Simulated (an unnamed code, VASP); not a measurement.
## NaF: VASP beside the unnamed code

The input INCAR:

```
SYSTEM = NaF
  PREC = Accurate
  ENCUT = 520
  EDIFF = 1E-6
  ISMEAR = 0
  SIGMA = 0.05
  LREAL = .False.
  LASPH = .True.
  NELM = 100
  ALGO = Normal
  ISIF = 2
  LWAVE = .False.
  LCHARG = .False.
  GGA = PE
  IVDW = 12
  NBANDS = 14
```

File KPOINTS:

```
Automatic mesh
0
Gamma
  8 8 8
  0 0 0
```

The input POSCAR:

```
NaF
1.0
    0.0000000000      2.3447180365      2.3447180365
    2.3447180365      0.0000000000      2.3447180365
    2.3447180365      2.3447180365      0.0000000000
Na F
1 1
Direct
    0.0000000000      0.0000000000      0.0000000000
    0.5000000000      0.5000000000      0.5000000000
```

Input for the unnamed code:

```yaml
crystal:
  lattice:
    - [0.0, 2.3447180365, 2.3447180365]
    - [2.3447180365, 0.0, 2.3447180365]
    - [2.3447180365, 2.3447180365, 0.0]
  atoms:
    - { symbol: Na, position: [0.0, 0.0, 0.0] }
    - { symbol: F, position: [0.5, 0.5, 0.5] }
basis:
  ecutwfc: 420
  ecutrho_ratio: 4
kpoints:
  mp_grid: { grid: [8, 8, 8] }
hamiltonian:
  xc: pbe
  dispersion: d3bj
scf:
  occupations: { method: gaussian, width: 0.05 }
output:
  forces: true
  stress: true
  eigenvalues: true
```

Alike in both runs: task single point; functional PBE; dispersion D3(BJ); k mesh 8 × 8 × 8; occupations gaussian, width 0.05 eV; no spin polarisation.

|  | VASP | unnamed code |
| --- | --- | --- |
| version | VASP 6.6.1 | unnamed code |
| potentials or method | VASP PAW PBE potentials, release 64 (Na_pv, F) | scalar-relativistic, plane waves, PAW |
| plane-wave cutoff (eV) | 520 | 420 |
| valence electrons in the cell | 14 | 16 |

|  | VASP | unnamed code | unnamed code less VASP |
| --- | --- | --- | --- |
| gap on the k mesh at the Fermi level (eV) | 6.11 | 6.13 | +0.016 |
| least direct gap on the mesh (eV) | 6.11 | 6.13 | +0.016 |
| pressure (GPa) | -2.0 | -1.8 | +0.16 |
| dispersion energy (meV/atom) | -167.3 | -167.4 | -0.04 |

The two sets of potentials don't hold the same shells in valence.

How long it took:

|  | VASP | unnamed code |
| --- | --- | --- |
| wall time | not given | 0.32 s |
| run on | 1 core | 4 threads |
| processor | AMD EPYC 7R13 | Arm Neoverse V1 |
| launch command | `mpirun -np 1 vasp_std > vasp.out` | `dft run input.yaml --threads 4 --pin off --max-ram 8192MiB --backend cpu --events-out ev --progress --plain --runs-dir out` |

Each run was timed once on a host shared with other jobs, which can slow it. A time includes anything else that the run computed. The unnamed code was a development build.
